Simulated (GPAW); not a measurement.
**YZn: equation of state with PBE**

The system is YZn.

```
CELL_PARAMETERS angstrom
3.56000 0.00000 0.00000
0.00000 3.56000 0.00000
0.00000 0.00000 3.56000
ATOMIC_POSITIONS crystal
Y 0.00000 0.00000 0.00000
Zn 0.50000 0.50000 0.50000
```

```
Program             : GPAW 26.7.0
Task                : equation of state
Functional          : PBE
Potentials or basis : GPAW PAW data sets (gpaw-data 1.2.1)
Cutoff              : 600 eV
Basis               : pw
k mesh              : 8 × 8 × 8
Occupations         : fermi-dirac, width 0.05 eV
Spin                : no spin polarisation
Maxiter             : 150
Eos scales          : [0.94, 0.96, 0.98, 1.0, 1.02, 1.04, 1.06]
```

```yaml
Equilibrium_volume: 22.90 Å³/atom
Bulk_modulus: 61 GPa
Pressure_derivative_of_the_bulk_modulus: 3.9
```

Energy against volume, from the lowest point:
| volume (Å³/atom) | energy (meV/atom) |
| --- | --- |
| 21.205 | 26.91 |
| 21.657 | 13.96 |
| 22.108 | 5.42 |
| 22.559 | 0.89 |
| 23.010 | 0.00 |
| 23.461 | 2.40 |
| 23.913 | 7.81 |

It took 3.4 min on 1 thread of AMD EPYC 7R43 64-Core Processor (Zen 3), with other jobs on the host, peak memory 0.27 GiB.

PBE usually gives volumes a little too large and moduli too small. Zero-point motion and thermal expansion aren't in these numbers.
